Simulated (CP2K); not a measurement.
# Fe (P-1) in CP2K: a series of runs

One crystal, Fe, is run at these levels: PBE; tasks: single point.

All numbers are computed with CP2K 2026.2; they aren't measurements. Logs are shortened: lines on timing, memory, paths and dates and some standing lists are left out, and cuts for length are marked.

### Step 1. The crystal as given

The typed cell holds 2 atoms: a = 4.963 Å, b = 2.514 Å, c = 2.525 Å, α = 60.17°, β = 60.18°, γ = 58.97°.

This isn't the form of Fe at room conditions, which is bcc.

### Step 2. Single point, PBE, collinear spin, ferromagnetic start

fe_scf.inp

```
&GLOBAL
  PROJECT fe_scf
  RUN_TYPE ENERGY_FORCE
  PRINT_LEVEL LOW
&END GLOBAL
&FORCE_EVAL
  METHOD QS
  STRESS_TENSOR ANALYTICAL
  &DFT
    BASIS_SET_FILE_NAME BASIS_MOLOPT_UZH
    POTENTIAL_FILE_NAME POTENTIAL_UZH
    UKS T
    MULTIPLICITY 7
    &MGRID
      CUTOFF 500
      REL_CUTOFF 60
      NGRIDS 5
    &END MGRID
    &QS
      METHOD GPW
      EPS_DEFAULT 1.0E-10
    &END QS
    &KPOINTS
      SCHEME MONKHORST-PACK 5 10 10
      GAMMA_CENTERED T
      SYMMETRY T
      SYMMETRY_BACKEND SPGLIB
    &END KPOINTS
    &SCF
      SCF_GUESS ATOMIC
      EPS_SCF 1.0E-6
      MAX_SCF 150
      ADDED_MOS 16 22
      CHOLESKY OFF
      EPS_EIGVAL 1.0E-7
      &DIAGONALIZATION ON
        ALGORITHM STANDARD
      &END DIAGONALIZATION
      &MIXING ON
        METHOD PULAY_MIXING
        ALPHA 0.4
        BETA 1.5
        NBUFFER 6
      &END MIXING
      &SMEAR ON
        METHOD FERMI_DIRAC
        ELECTRONIC_TEMPERATURE [K] 580.226
      &END SMEAR
    &END SCF
    &XC
      &XC_FUNCTIONAL PBE
      &END XC_FUNCTIONAL
    &END XC
    &PRINT
      &KPOINTS ON
      &END KPOINTS
      &MULLIKEN ON
      &END MULLIKEN
      &MO ON
        ENERGIES T
        OCCUPATION_NUMBERS T
        &EACH
          QS_SCF 0
        &END EACH
        ADD_LAST NUMERIC
      &END MO
      &LOWDIN ON
      &END LOWDIN
      &HIRSHFELD ON
        SHAPE_FUNCTION DENSITY
      &END HIRSHFELD
    &END PRINT
  &END DFT
  &SUBSYS
    &CELL
      A 4.9630674503 0.0000000000 0.0000000000
      B 1.2958741115 2.1542860871 0.0000000000
      C 1.2554304978 0.7104572700 2.0721422151
      PERIODIC XYZ
    &END CELL
    &COORD
      Fe  0.0000000000 0.0000000000 0.0000000000
      Fe  2.4815337251 0.0000000000 0.0000000000
    &END COORD
    &KIND Fe
      BASIS_SET DZVP-MOLOPT-PBE-GTH-q16
      POTENTIAL GTH-PBE-q16
      MAGNETIZATION 3.0
    &END KIND
    &PRINT
      &ATOMIC_COORDINATES ON
      &END ATOMIC_COORDINATES
      &CELL ON
      &END CELL
      &SYMMETRY ON
      &END SYMMETRY
    &END PRINT
  &END SUBSYS
  &PRINT
    &FORCES ON
    &END FORCES
    &STRESS_TENSOR ON
    &END STRESS_TENSOR
  &END PRINT
&END FORCE_EVAL
```

Potentials or basis: POTENTIAL_UZH Fe GTH-PBE-q16; DZVP-MOLOPT-PBE-GTH basis.

Run with:

```bash
> OMP_NUM_THREADS=1 cp2k.psmp -i fe_scf.inp -o fe_scf.out
```

fe_scf.out:

```text

 CP2K| version string:                                       CP2K version 2026.2
 CP2K| Input file name                                                fe_scf.inp

 GLOBAL| Force Environment number                                              1
 GLOBAL| Basis set file name                                    BASIS_MOLOPT_UZH
 GLOBAL| Potential file name                                       POTENTIAL_UZH
 GLOBAL| MM Potential file name                                     MM_POTENTIAL
 GLOBAL| Coordinate file name                                      __STD_INPUT__
 GLOBAL| Method name                                                        CP2K
 GLOBAL| Project name                                                     fe_scf
 GLOBAL| Run type                                                   ENERGY_FORCE
 GLOBAL| FFT library                                                       FFTW3
 GLOBAL| Diagonalization library                                       ScaLAPACK
 GLOBAL| Cholesky decomposition library                                ScaLAPACK
 GLOBAL| DGEMM library                                                      BLAS
 GLOBAL| Direct generalized diagonalization requested                          F
 GLOBAL| Matrix multiplication library                                 ScaLAPACK
 GLOBAL| Global print level                                                  LOW
 GLOBAL| Total number of message passing processes                             1
 GLOBAL| Number of threads for this process                                    1
 GLOBAL| CPU model name                          Intel(R) Xeon(R) Platinum 8488C

 CELL| Volume [angstrom^3]:                                            22.155069
 CELL| Vector a [angstrom]:       4.963     0.000     0.000   |a| =     4.963067
 CELL| Vector b [angstrom]:       1.296     2.154     0.000   |b| =     2.514008
 CELL| Vector c [angstrom]:       1.255     0.710     2.072   |c| =     2.524803
 CELL| Angle (b,c), alpha [degree]:                                    60.169539
 CELL| Angle (a,c), beta  [degree]:                                    60.182495
 CELL| Angle (a,b), gamma [degree]:                                    58.971704
 CELL| Numerically orthorhombic:                                              NO
 CELL| Periodicity                                                           XYZ

 CELL_REF| Volume [angstrom^3]:                                        22.155069
 CELL_REF| Vector a [angstrom     4.963     0.000     0.000   |a| =     4.963067
 CELL_REF| Vector b [angstrom     1.296     2.154     0.000   |b| =     2.514008
 CELL_REF| Vector c [angstrom     1.255     0.710     2.072   |c| =     2.524803
 CELL_REF| Angle (b,c), alpha [degree]:                                60.169539
 CELL_REF| Angle (a,c), beta  [degree]:                                60.182495
 CELL_REF| Angle (a,b), gamma [degree]:                                58.971704
 CELL_REF| Numerically orthorhombic:                                          NO
 CELL_REF| Periodicity                                                       XYZ

 GENERATE|  Preliminary Number of Bonds generated:                             0
 GENERATE|  Achieved consistency in connectivity generation.

 *******************************************************************************
 *******************************************************************************
 **            Copyright (C) by CP2K developers group (2000-2026)             **
 *******************************************************************************

 TOTAL NUMBERS AND MAXIMUM NUMBERS

  Total number of            - Atomic kinds:                                   1
                             - Atoms:                                          2
                             - Shell sets:                                     2
                             - Shells:                                        16
                             - Primitive Cartesian functions:                 12
                             - Cartesian basis functions:                     62
                             - Spherical basis functions:                     52

  Maximum angular momentum of- Orbital basis functions:                        3
                             - Local part of the GTH pseudopotential:          2
                             - Non-local part of the GTH pseudopotential:      3

 MODULE QUICKSTEP: ATOMIC COORDINATES IN ANGSTROM

   Atom Kind Element         X             Y             Z       Z(eff)     Mass
      1    1 Fe   26      0.000000      0.000000      0.000000  16.0000  55.8450
      2    1 Fe   26      2.481534      0.000000      0.000000  16.0000  55.8450

 Crystal Symmetry Information
       International Symbol:                                                 P-1
       Point Group Symbol:                                                    -1
[... 88 lines left out ...]
 Number of occupied orbitals:                                                 19
 Number of molecular orbitals:                                                35

 Spin 2

 Number of electrons:                                                         13
 Number of occupied orbitals:                                                 13
 Number of molecular orbitals:                                                35

 Number of orbital functions:                                                 52
 Number of independent orbital functions:                                     52

 SCF WAVEFUNCTION OPTIMIZATION

  Step     Update method      Time    Convergence         Total energy    Change
  ------------------------------------------------------------------------------
     1 NoMix/Diag. 0.40E+00   10.3     1.07687399      -248.1851244151 -2.48E+02
     2 Pulay/Diag. 0.40E+00   12.7     0.00927437      -247.4273338169  7.58E-01
     3 Pulay/Diag. 0.40E+00   13.0     0.02273797      -247.3168140016  1.11E-01
     4 Pulay/Diag. 0.40E+00   13.1     0.00333454      -247.4339578845 -1.17E-01
     5 Pulay/Diag. 0.40E+00   12.9     0.00434508      -247.1692922055  2.65E-01
     6 Pulay/Diag. 0.40E+00   12.8     0.00060912      -247.1777377297 -8.45E-03
     7 Pulay/Diag. 0.40E+00   12.8     0.00116918      -247.1721352518  5.60E-03
     8 Pulay/Diag. 0.40E+00   13.1     0.00006697      -247.1693373562  2.80E-03
     9 Pulay/Diag. 0.40E+00   13.1     0.00028596      -247.1664252028  2.91E-03
    10 Pulay/Diag. 0.40E+00   12.8     0.00575988      -247.1634963297  2.93E-03
    11 Pulay/Diag. 0.40E+00   12.8     0.00078690      -247.1904470536 -2.70E-02
[... 43 lines left out ...]
    55 Pulay/Diag. 0.40E+00   12.8     0.00002712      -247.1651414814  4.74E-06
    56 Pulay/Diag. 0.40E+00   12.7     0.00002797      -247.1651407583  7.23E-07
    57 Pulay/Diag. 0.40E+00   12.5     0.00000826      -247.1651437161 -2.96E-06
    58 Pulay/Diag. 0.40E+00   12.4     0.00001654      -247.1651426297  1.09E-06
    59 Pulay/Diag. 0.40E+00   12.3     0.00003339      -247.1651434516 -8.22E-07
    60 Pulay/Diag. 0.40E+00   12.4     0.00003481      -247.1651506329 -7.18E-06
    61 Pulay/Diag. 0.40E+00   12.4     0.00000541      -247.1651469478  3.69E-06
    62 Pulay/Diag. 0.40E+00   12.5     0.00000441      -247.1651473707 -4.23E-07
    63 Pulay/Diag. 0.40E+00   12.5     0.00001472      -247.1651452287  2.14E-06
    64 Pulay/Diag. 0.40E+00   12.4     0.00000073      -247.1651464353 -1.21E-06

  *** SCF run converged in    64 steps ***

  Electronic density on regular grids:        -31.9999999765        0.0000000235
  Core density on regular grids:               31.9999999992       -0.0000000008
  Total charge density on r-space grids:        0.0000000227
  Total charge density g-space grids:           0.0000000227

  Overlap energy of the core charge distribution:               0.00000000000000
  Self energy of the core charge distribution:               -401.25356477696801
  Core Hamiltonian energy:                                    112.49855558015616
  Hartree energy:                                              68.20915551602815
  Exchange-correlation energy:                                -26.61848739421833
  Electronic entropic energy:                                  -0.00080536035199
  Fermi energy:                                                 0.52537519332333

  Total energy:                                              -247.16514643534848
  Total energy (extrapolated to T->0):                       -247.16474375517248

 MO| ALPHA EIGENVALUES AND OCCUPATION NUMBERS FOR K POINT 1
 MO|
 MO|  Index      Eigenvalue [a.u.]        Eigenvalue [eV]             Occupation
 MO|      1              -2.717988             -73.960225               1.000000
 MO|      2              -2.716979             -73.932756               1.000000
 MO|      3              -1.476323             -40.172795               1.000000
 MO|      4              -1.475659             -40.154730               1.000000
 MO|      5              -1.472936             -40.080628               1.000000
 MO|      6              -1.468506             -39.960092               1.000000
[... 560 lines left out ...]
 MO|     34               2.321690              63.176408               0.000000
 MO|     35               2.356466              64.122710               0.000000
 MO| Sum:                                                              14.000000
 MO| E(Fermi):            0.525375 a.u.         14.296186 eV

 [... the levels of further k-points ...]

  Integrated spin density:                                          4.9655308681
  Integrated absolute spin density:                                 5.1010174621

 !-----------------------------------------------------------------------------!
                     Mulliken Population Analysis

 #  Atom  Element  Kind  Atomic population (alpha,beta) Net charge  Spin moment
       1     Fe       1         9.241383     6.758618    -0.000000     2.482765
       2     Fe       1         9.241383     6.758617     0.000000     2.482766
 # Total charge and spin       18.482765    13.517235    -0.000000     4.965531

 !-----------------------------------------------------------------------------!

 !-----------------------------------------------------------------------------!
                           Hirshfeld Charges

  #Atom  Element  Kind  Ref Charge     Population       Spin moment  Net charge
      1       Fe     1      16.000    9.241   6.759            2.483     -0.000
      2       Fe     1      16.000    9.241   6.759            2.483      0.000

  Total Charge                                                           -0.000
 !-----------------------------------------------------------------------------!

 LOWDIN POPULATION ANALYSIS

 #  Atom  Element  Kind  Atomic population (alpha,beta) Net charge  Spin moment
       1     Fe       1         9.241383     6.758618    -0.000001     2.482765
       2     Fe       1         9.241383     6.758617     0.000001     2.482766
 # Total charge and spin       18.482765    13.517235    -0.000000     4.965531

 ENERGY| Total FORCE_EVAL ( QS ) energy [hartree]           -247.165146311603735

 FORCES| Atomic forces [hartree/bohr]
 FORCES|   Atom     x               y               z               |f|
 FORCES|      1 -3.75347190E-06  3.19112126E-05  2.40436109E-05   4.01311508E-05
 FORCES|      2  1.54965334E-04 -8.36480512E-07 -1.87931644E-06   1.54978987E-04
 FORCES| Sum     1.51211862E-04  3.10747320E-05  2.21642945E-05
 FORCES| Total atomic force                                       1.55954872E-04

 STRESS| Analytical stress tensor [bar]
 STRESS|                        x                   y                   z
 STRESS|      x        1.82735915761E+05   2.34138316569E+04  -1.13064161047E+04
 STRESS|      y        2.34138316569E+04   1.85984432210E+05  -2.29681129759E+03
 STRESS|      z       -1.13064161047E+04  -2.29681129759E+03   1.97173106465E+05
 STRESS| 1/3 Trace                                             1.88631151478E+05
 STRESS| Determinant                                           6.56951715595E+15

 STRESS| Eigenvectors and eigenvalues of the analytical stress tensor [bar]
 STRESS|                        1                   2                   3
 STRESS| Eigenvalues   1.59632999488E+05   1.92737429630E+05   2.13523025317E+05
 STRESS|      x           0.742662551820      0.226270884699      0.630280747653
 STRESS|      y          -0.643809554870      0.500253829799      0.579012403001
 STRESS|      z           0.184286709183      0.835791596338     -0.517195143354
```

It took 14 min on 1 thread of Intel Xeon Platinum 8488C (Sapphire Rapids), shared host; peak memory 0.54 GiB.

Results:

```
Free energy     : -6725.7057 eV
Pressure        : 18.9 GPa
Largest force   : 0.008 eV/Å
Net moment      : 4.97 μB per cell
Absolute moment : 5.10 μB per cell
Site moments    : Fe +2.48 μB
```

Forces on the atoms (eV/Å):
```
Fe  0.000 0.002 0.001
Fe  0.008 0.000 0.000
```

Stress tensor (GPa, compression positive):
```
18.27  2.34 -1.13
 2.34 18.60 -0.23
-1.13 -0.23 19.72
```

Caveat: the basis of atomic orbitals isn't converged, which shifts pressures, moduli and gaps.

(Continued in part 2 of 2.)
